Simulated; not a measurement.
SrCa: strain energy, fitted

SrCa, R-3m, a = 4.095 Å, c = 19.944 Å. The structure is a Materials Project entry; whether it is the stable form wasn't checked. The program: PBE, PAW, 420 eV, Γ-centred 12×12×2 mesh on 6 atoms, Gaussian smearing 0.10 eV; no spin polarisation. Series: equal strain along all axes, cell held, atoms fixed by symmetry; x is the strain in per cent. y is the free energy over the unstrained cell, V0 = 48.275 Å³/atom.

| x (%) | y (meV/atom) |
| --- | --- |
| -6.0 | 76.98 |
| -4.0 | ? |
| -2.0 | 8.14 |
| 0.0 | 0.00 |
| 2.0 | 6.59 |
| 4.0 | 26.27 |
| 6.0 | 57.43 |

Problem. Fit y = c2 x² + c3 x³ to the other rows, turn c2 into a modulus, and predict the missing energy.

Solution. Least squares on the rows shown. y = 1.8628 x² − 0.045741 x³. In eV per unit strain² c2 is 18.63; the stiffness is B for this strain (E = 9/2 B V0 ε², shape held): 2 × 18.63 × 160.2 / (9 × 48.275) = 13.7 GPa. The unstrained cell keeps some stress along the strain, worth a slope of -0.24 meV/atom per %, which the form leaves out. At x = -4.0 the fit asked for gives 32.73 meV/atom. The run gave 32.94 meV/atom, so the fit is 0.21 meV/atom too low, within the rms miss on the fitted rows (0.40 meV/atom).

Cost: 7 of the runs behind this (PBE single point; inputs of 6 atoms) took 19 to 29 s of wall time each (median 23 s), on one thread (processor not recorded). Launch command: `dft run input.yaml --threads 1 --pin off --max-ram 1331MiB --backend cpu --events-out ev --progress --plain --runs-dir out`. The program was a development build.
